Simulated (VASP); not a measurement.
# TaNi3: relaxation of cell and atoms with PBE

The system is TaNi3.

```
CELL_PARAMETERS angstrom
-1.81350 1.81350 3.72750
1.81350 -1.81350 3.72750
1.81350 1.81350 -3.72750
ATOMIC_POSITIONS crystal
Ta 0.00000 0.00000 0.00000
Ni 0.75000 0.25000 0.50000
Ni 0.25000 0.75000 0.50000
Ni 0.50000 0.50000 0.00000
```

- Program: VASP 6.6.1
- Task: relaxation of cell and atoms
- Functional: PBE
- Potentials or basis: VASP PAW PBE potentials, release 64 (Ta_pv, Ni)
- Cutoff: 520 eV
- k mesh: 13 × 13 × 13
- Occupations: gaussian, width 0.1 eV
- Spin: collinear spin, ferromagnetic start
- Starting moments: [0.0, 1.0, 1.0, 1.0] μB
- Further INCAR settings: ALGO = Normal; EDIFF = 1e-06; IBRION = 2; EDIFFG = -0.01; NSW = 90; ISIF = 3

| Property | Result |
| --- | --- |
| Relaxed volume | 12.39 Å³/atom |
| Relaxed cell | a = 4.545 Å, b = 4.545 Å, c = 4.545 Å, α = 132.85°, β = 132.85°, γ = 68.89° |
| Space group after relaxing (to 0.05 Å) | I4/mmm (No. 139) |
| Energy gained by relaxing | 1.0 meV/atom |
| Ionic steps | 6 |
| Pressure after relaxing | 0.0 GPa |
| Band gap on the k mesh | none (metal or under the smearing width) |
| Net moment | 0.00 μB per cell |
| Valence electrons inside the program's atomic spheres | Ta 8.85; Ni 9.40, 9.42 |

The path:
| step | energy change (eV) | largest force (eV/Å) | pressure (GPa) | volume (Å³) |
| --- | --- | --- | --- | --- |
| 1 | 0.0000 | 0.0000 | 2.35 | 49.04 |
| 2 | 0.0039 | 0.0000 | -3.21 | 50.33 |
| 3 | -0.0039 | 0.0000 | -0.02 | 49.56 |
| 4 | -0.0039 | 0.0000 | 0.06 | 49.55 |
| 5 | -0.0040 | 0.0000 | 0.02 | 49.55 |
| 6 | -0.0040 | 0.0000 | 0.03 | 49.55 |

Final structure:
```
Ta Ni
1.0
    -1.81791    1.81791    3.74832
     1.81791   -1.81791    3.74832
     1.81791    1.81791   -3.74832
Ta Ni
1 3
Direct
  0.00000 0.00000 0.00000
  0.75000 0.25000 0.50000
  0.25000 0.75000 0.50000
  0.50000 0.50000 0.00000
```

Levels at points of the mesh, in eV from the Fermi level:
Spin up:
```
           k point  band 16  band 17  band 18  band 19  band 20  band 21  band 22  band 23  band 24  band 25
(0.00, 0.00, 0.00)    -1.45    -1.21    -0.89    -0.31     1.08     1.11     1.30     1.30     2.07     3.66
```
Spin down:
```tsv
k point	band 18	band 19	band 20	band 21	band 22	band 23
(0.00, 0.00, 0.00)	-0.89	-0.31	1.08	1.11	1.30	1.30
```

It took 16 min on 2 MPI ranks on Intel(R) Xeon(R) Platinum 8488C (Sapphire Rapids), on a shared host, peak memory 0.52 GiB a rank.

The run has no spin-orbit coupling, so splittings on Ta are missing. PBE usually gives volumes a little too large and moduli too small.
